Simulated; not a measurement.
Calculated with an electronic-structure code: K2TiF6, settings compared

The input file (plane waves):

```yaml
crystal:
  lattice:
    - [5.79401402, 0.0, 0.0]
    - [-2.89700701, 5.01776821, 0.0]
    - [0.0, 0.0, 4.72037257]
  atoms:
    - { symbol: F, position: [0.156, 0.844, 0.244] }
    - { symbol: F, position: [0.156, 0.312, 0.244] }
    - { symbol: F, position: [0.688, 0.844, 0.244] }
    - { symbol: F, position: [0.844, 0.156, 0.756] }
    - { symbol: F, position: [0.312, 0.156, 0.756] }
    - { symbol: F, position: [0.844, 0.688, 0.756] }
    - { symbol: Ti, position: [0.0, 0.0, 0.0] }
    - { symbol: K, position: [0.3333, 0.6667, 0.7] }
    - { symbol: K, position: [0.6667, 0.3333, 0.3] }
  symmetry: { tolerance: 0.0003 }
kpoints:
  mp_grid: { grid: [4, 4, 4], shift: [0, 0, 0] }
magnetization:
  spin_polarized: false
scf:
  occupations: { method: gaussian, width: 0.0131 }
hamiltonian:
  pseudopotentials: { kind: paw }
  xc: lda
basis:
  ecutwfc: 420
output:
  forces: true
  stress: true
  eigenvalues: true
```

Run with:

```bash
dft run input.yaml --threads 1 --pin off --max-ram 2560MiB --backend cpu --events-out ev --progress --plain --runs-dir out
```

Origin of the cell: a database entry, scaled a little.

Output of this run (shortened):

```
SCF iter   1: F=—  HF=-10217.688108 eV  Δρ=1.99e-2  dr2=4.33e-1
SCF iter   2: F=—  HF=-10217.611092 eV  Δρ=1.05e-2  dr2=1.32e-1  defer=47
SCF iter   3: F=—  HF=-10217.586487 eV  Δρ=2.84e-3  dr2=8.52e-3  defer=21
SCF iter   4: F=—  HF=-10217.584282 eV  Δρ=9.16e-4  dr2=7.62e-4  defer=8
SCF iter   5: F=—  HF=-10217.584190 eV  Δρ=1.14e-4  dr2=1.86e-5  defer=8
SCF iter   6: F=—  HF=-10217.584199 eV  Δρ=3.31e-5  dr2=9.88e-7  defer=8
SCF iter   7: F=-10217.584199 eV  HF=-10217.584199 eV  Δρ=5.72e-6  dr2=4.51e-8
SCF 1 converged in 7 iterations: F = -10217.584199 eV  dr2 = 4.51e-8
SCF converged after 7 iterations
Free energy (F): -10217.584199 eV
Harris-Foulkes:  -10217.584199 eV  (|F-HF|=1.96e-9)
Internal energy: -10217.584199 eV  (E = F + TS)
E sigma→0 (E₀):  -10217.584199 eV
Fermi energy:    3.048053 eV
--- Per-component energies (eV) ---
  E_band       = -715.571629
  E_kinetic    = 1998.280934
  E_local      = -6071.053791  (includes V_loc(G=0)·N_el)
  E_nonlocal   = 488.496015
  E_hartree    = 2273.158509
  E_xc         = -828.707231
  E_vxc        = -1052.019333  (∫ρ·V_xc dr)
  E_paw        = -3602.971447  (= ΣΔE_a)
  E_vpaw       = -625.601334  (= ΣTr[D̂ρ^β])
  E_aug_tail   = 0.012222  (compensation charges beyond the density's cutoff)
  E_ewald      = -4476.319871
  E_core_change = 1.520461  (= ΣΔE_core)
  E_smearing   = -0.000000  (= −TS)
  Σ components = -10217.584199   (vs F -10217.584199, Δ=0.00e0)
--- Forces (eV/Å), atoms counted from 1 ---
  atom   1  F     -0.889156     0.513355    -1.245623
  atom   2  F     -0.000000    -1.026709    -1.245623
  atom   3  F      0.889156     0.513355    -1.245623
  atom   4  F      0.889156    -0.513355     1.245623
  atom   5  F     -0.889156    -0.513355     1.245623
  atom   6  F      0.000000     1.026709     1.245623
  atom   7  Ti     0.000000     0.000000     0.000000
  atom   8  K     -0.000000     0.000000    -0.111977
  atom   9  K      0.000000    -0.000000     0.111977
  max |Σ_I F_I| component: 4.72e-16 eV/Å
--- Stress (GPa, compression-positive) ---
       -9.243352       0.000000      -0.000000
        0.000000      -9.243352      -0.000000
       -0.000000       0.000000     -12.273936
  P = ⅓ Tr σ = -10.2535 GPa (-102.535 kbar)
```

The same input was run again with these changes:

1. `scf.mixing.preconditioner` default → kerker_dos
2. `scf.occupations.width` 0.0131 → default; `scf.occupations.method` gaussian → tetrahedron_uncorrected
3. `hamiltonian.pseudopotentials` { kind: paw } → { kind: paw, source: jth }; `scf.initial_density.chi_scale` default → 0.3
4. `crystal.lattice` scaled; `scf.max_iter` default → 100

```json
{"run": "base", "end": "converged", "SCF iterations": "7", "P (GPa)": "-10.25", "max force component (eV/Å)": "1.246", "moment (μB)": "–", "ΔE(σ→0) (meV/atom)": "0"}
{"run": "1", "end": "converged", "SCF iterations": "7", "P (GPa)": "-10.25", "max force component (eV/Å)": "1.246", "moment (μB)": "–", "ΔE(σ→0) (meV/atom)": "0.00"}
{"run": "2", "end": "converged", "SCF iterations": "7", "P (GPa)": "-10.25", "max force component (eV/Å)": "1.246", "moment (μB)": "–", "ΔE(σ→0) (meV/atom)": "0.00"}
{"run": "3", "end": "converged", "SCF iterations": "13", "P (GPa)": "-10.12", "max force component (eV/Å)": "1.232", "moment (μB)": "–", "ΔE(σ→0) (meV/atom)": "–"}
{"run": "4", "end": "converged", "SCF iterations": "12", "P (GPa)": "6054.63", "max force component (eV/Å)": "121.430", "moment (μB)": "–", "ΔE(σ→0) (meV/atom)": "–"}
```

Energies are compared only where functional, datasets, charge and starting cell are the same.

Not properties of the system: run 4 (a lattice far too small).

Run 3: the cutoff lies below the datasets' advice.
Run 4: no moments, though an odd count or open d shells may carry them; the k mesh is coarse if the cell is a metal.

Time of the base run: 4.2 s on 1 thread of Arm Neoverse V2, with other jobs on the host, peak memory 0.38 GiB, from the program's own first density.
